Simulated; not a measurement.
# TiGa3: uniaxial strain along c

The task here is to estimate one member of a computed series from the others.

Computed with an electronic-structure code (DFT r2SCAN, scalar-relativistic, plane waves, PAW, unless a step's input says otherwise).

2 further runs of the same task are left out: 2 set aside as unsound or not needed.

### The structure to begin with

Symmetry: I4/mmm, No. 139, tetragonal system. Conventional cell: a = 3.761 Å, b = 3.761 Å, c = 8.732 Å, α = 90.00°, β = 90.00°, γ = 90.00°. Ti (site symmetry 4/mmm) is surrounded by 12 Ga at 2.66 to 2.88 Å. Ga (site symmetry 4/mmm) is surrounded by 4 Ti at 2.66 Å and 8 Ga at 2.88 Å. Around Ga (site symmetry -4m2) lie 8 Ga at 2.66 to 2.88 Å and 4 Ti at 2.88 Å.

As a file:

```
CELL_PARAMETERS angstrom
3.76143 0.00000 0.00000
0.00000 3.76143 0.00000
0.00000 0.00000 8.73248
ATOMIC_POSITIONS crystal
Ti 0.00000 0.00000 0.00000
Ti 0.50000 0.50000 0.50000
Ga 0.50000 0.50000 0.00000
Ga 0.00000 0.50000 0.25000
Ga 0.50000 0.00000 0.25000
Ga 0.00000 0.00000 0.50000
Ga 0.50000 0.00000 0.75000
Ga 0.00000 0.50000 0.75000
```

The unstrained cell was computed beforehand with the same settings: E(σ→0) = -27753.5594 eV for 8 atoms, gap none (metal).

The first run:

Contents of input.yaml:

```yaml
crystal:
  lattice:
    - [3.7708306356, 0.0, 0.0]
    - [0.0, 3.7708306356, 0.0]
    - [0.0, 0.0, 8.6451557]
  atoms:
    - { symbol: Ti, position: [0.0, 0.0, 0.0] }
    - { symbol: Ti, position: [0.5, 0.5, 0.5] }
    - { symbol: Ga, position: [0.5, 0.5, 0.0] }
    - { symbol: Ga, position: [0.0, 0.5, 0.25] }
    - { symbol: Ga, position: [0.5, 0.0, 0.25] }
    - { symbol: Ga, position: [0.0, 0.0, 0.5] }
    - { symbol: Ga, position: [0.5, 0.0, 0.75] }
    - { symbol: Ga, position: [0.0, 0.5, 0.75] }
basis:
  ecutwfc: 500
kpoints:
  mp_grid: { grid: [10, 10, 4] }
hamiltonian:
  xc: r2scan
scf:
  occupations: { method: gaussian, width: 0.1 }
output:
  forces: true
  stress: true
  eigenvalues: true
relax:
  adjacent_minimum: "off"
  f_tol: 0.008
  max_steps: 40
  cell: { stress_tol: 0.015, fix: [c, angles] }
```

On the command line:

```bash
$ dft run input.yaml --threads 1 --pin off --max-ram 2560MiB --backend cpu --events-out ev --progress --plain --runs-dir out
```

Steps of the session up to this table: The cell strained by -1.0 %; The cell strained by +1.0 %; At -2.0 %; At +2.0 %.

One of the session's tables, all rows but one given; the rest of the session is left out.

Lengths are those of the vectors of the cell that was run; stresses in GPa:

```
strain (%)  ΔE (meV/atom)  a (Å)  b (Å)  c (Å)
      -2.0            3.7  3.775  3.775  8.558
      -1.0              ?      ?      ?      ?
      +0.0            0.0  3.761  3.761  8.732
      +1.0            0.9  3.755  3.755  8.820
      +2.0            3.5  3.749  3.749  8.907
```

Estimate the missing values for strain (%) = -1.0.

Worked estimate for «ΔE (meV/atom)». A straight line through the neighbours (-2.0, 3.7) and (0.0, 0.0) gives 3.7 + (0.0 − 3.7) × (-1.0 + 2.0) / (0.0 + 2.0) = 1.9; a parabola fitted to 3 rows on both sides gives 0.9.

As computed: ΔE (meV/atom): 0.9; a (Å): 3.768; b (Å): 3.768; c (Å): 8.645. In «ΔE (meV/atom)» the line misses by +1.0 and the parabola by 0.0.

ΔE is over the unstrained cell. Stress in GPa, positive in compression, on the Cartesian axes of the input. 

Wall-clock times: r2SCAN single point (8 atoms), 30 s; r2SCAN cell relaxation (5 runs, 4 to 8 atoms), 3.2 to 3.8 min each. They ran on one thread of Intel Xeon 6975P-C (Granite Rapids) or Intel Xeon Platinum 8259CL (Skylake/Cascade Lake). This isn't a like-for-like benchmark. The hosts were shared with other jobs. The program was a development build.
